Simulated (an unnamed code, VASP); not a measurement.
# Two plane-wave programs on GaAs

Contents of INCAR:

```
SYSTEM = GaAs
PREC     = Accurate       ! precision mode
ENCUT    = 520            ! plane-wave cutoff, eV
EDIFF    = 1E-6           ! SCF threshold, eV
ISMEAR   = 0              ! smearing method
SIGMA    = 0.011          ! smearing width, eV
LREAL    = .False.        ! projectors in reciprocal space
LASPH    = .True.         ! aspherical terms in the spheres
NELM     = 60             ! most SCF steps
ALGO     = Fast           ! electronic algorithm
ISIF     = 2              ! what is computed and relaxed
LWAVE    = .False.        ! write WAVECAR
LCHARG   = .False.        ! write CHGCAR
GGA      = PE             ! functional
NBANDS   = 26             ! bands
```

The input KPOINTS:

```
Automatic mesh
0
Gamma
  8 8 4
  0 0 0
```

Contents of POSCAR:

```
GaAs
1.0
    3.9935904432      0.0000000000      0.0000000000
   -1.9967952216      3.4585507761      0.0000000000
    0.0000000000      0.0000000000      6.5861091900
As Ga
2 2
Direct
    0.6666666667      0.3333333333      0.8740159000
    0.3333333333      0.6666666667      0.3740159000
    0.6666666667      0.3333333333      0.4999841000
    0.3333333333      0.6666666667      0.9999841000
```

File input.yaml:

```yaml
crystal:
  lattice:
    - [3.9935904432, 0.0, 0.0]
    - [-1.9967952216, 3.4585507761, 0.0]
    - [0.0, 0.0, 6.58610919]
  atoms:
    - { symbol: As, position: [0.6666666667, 0.3333333333, 0.8740159] }
    - { symbol: As, position: [0.3333333333, 0.6666666667, 0.3740159] }
    - { symbol: Ga, position: [0.6666666667, 0.3333333333, 0.4999841] }
    - { symbol: Ga, position: [0.3333333333, 0.6666666667, 0.9999841] }
hamiltonian:
  xc: pbe
  pseudopotentials: { kind: paw }
kpoints:
  mp_grid: { grid: [8, 8, 4] }
scf:
  occupations: { method: gaussian, width: 0.011 }
output:
  forces: true
  stress: true
  eigenvalues: true
  write_density: true
  write_potential: true
  elf: true
  volumetric_format: npy
```

Measurements of this composition are mostly on another form, of space group No. 216.

Alike in both runs: task single point; functional PBE; k mesh 8 × 8 × 4; occupations gaussian, width 0.011 eV; no spin polarisation.

|  | VASP | unnamed code |
| --- | --- | --- |
| version | VASP 6.6.1 | unnamed code |
| potentials or method | VASP PAW PBE potentials, release 64 (As, Ga_d) | unnamed-code PAW |
| plane-wave cutoff (eV) | 520 | 420 |
| valence electrons in the cell | 36 | 56 |

```csv
,VASP,unnamed code,unnamed code less VASP
gap on the k mesh at the Fermi level (eV),0.47,0.47,-0.004
least direct gap on the mesh (eV),0.47,0.47,-0.004
pressure (GPa),2.9,2.7,-0.20
largest component of the traceless stress (GPa),0.07,0.08,+0.005
rms of the force components (eV/Å),0.008,0.008,-0.0004
```

Atom by atom the forces differ by 0.000 eV/Å (rms over components). The functional is the same, so the differences come from potentials, cutoffs and numerics. The two sets of potentials don't hold the same shells in valence.

A k mesh can miss the band edges.

Run times:

|  | VASP | unnamed code |
| --- | --- | --- |
| wall time | not given | 10 s |
| run on | 1 core | 2 threads |
| processor | Intel Xeon Platinum 8488C (Sapphire Rapids) | Intel Xeon at 2.5 GHz (Skylake/Cascade Lake) |
| launch command | `mpirun -np 1 vasp_std > vasp.out` | `dft run input.yaml --threads 2 --pin off --max-ram 5632MiB --backend cpu --events-out ev --progress --plain --runs-dir out` |

Each time is that of a single run on a shared host, so it is rough. A run may also have computed things that aren't shown. The unnamed code was a development build. These times show the scale of the cost.
